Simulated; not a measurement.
SrBi3:

```
CELL_PARAMETERS angstrom
5.05222 0.00000 0.00000
0.00000 5.05222 0.00000
0.00000 0.00000 5.05222
ATOMIC_POSITIONS crystal
Bi 0.00000 0.50000 0.50000
Bi 0.50000 0.00000 0.50000
Bi 0.50000 0.50000 0.00000
Sr 0.00000 0.00000 0.00000
```

The cell is a database's computed one.

| Quantity | Value |
| --- | --- |
| Program | unnamed code |
| Task | relaxation of cell and atoms |
| Functional | PBE |
| Dispersion | D3(BJ) |
| Potentials or basis | built-in PAW |
| Cutoff | 420 eV (not typed: the program's choice for these potentials) |
| k mesh | 4 × 4 × 4 |
| Occupations | fermi-dirac, width 0.05 eV |
| Spin | no spin polarisation |

At the start: volume 32.24 Å³/atom.

Task: How do energy, volume and symmetry change on relaxing?

Result: It ends after 4 steps and the volume is 31.04 Å³/atom (-3.7 %); space group Pm-3m (No. 221, to 0.05 Å).

The path:
```
step  energy change (eV)  largest force (eV/Å)  volume (Å³)
   1              0.0000                0.0000       128.96
   2             -0.0264                0.0000       123.02
   3             -0.0277                0.0000       124.18
   4             -0.0269                0.0000       124.18
```

Final structure:
```xyz
4
Lattice="4.9890 0.0000 0.0000 0.0000 4.9890 0.0000 0.0000 0.0000 4.9890" Properties=species:S:1:pos:R:3 pbc="T T T"
Bi    0.0000    2.4945    2.4945
Bi    2.4945    0.0000    2.4945
Bi    2.4945    2.4945    0.0000
Sr    0.0000    0.0000    0.0000
```

Caveat: the plane-wave basis is chosen anew once the cell has moved, so the energies of steps on either side of that aren't comparable; pairwise dispersion overbinds metals, which lowers pressure and volume.

The PBE+D3(BJ) cell relaxation behind this (4 atoms in its input) took 4.7 s of wall time on 2 threads of Arm Neoverse V2, with a peak memory of 0.39 GiB. Command: `dft run input.yaml --threads 2 --pin off --max-ram 5632MiB --backend cpu --events-out ev --progress --plain --runs-dir out`. The host was shared, and the program was a development build.
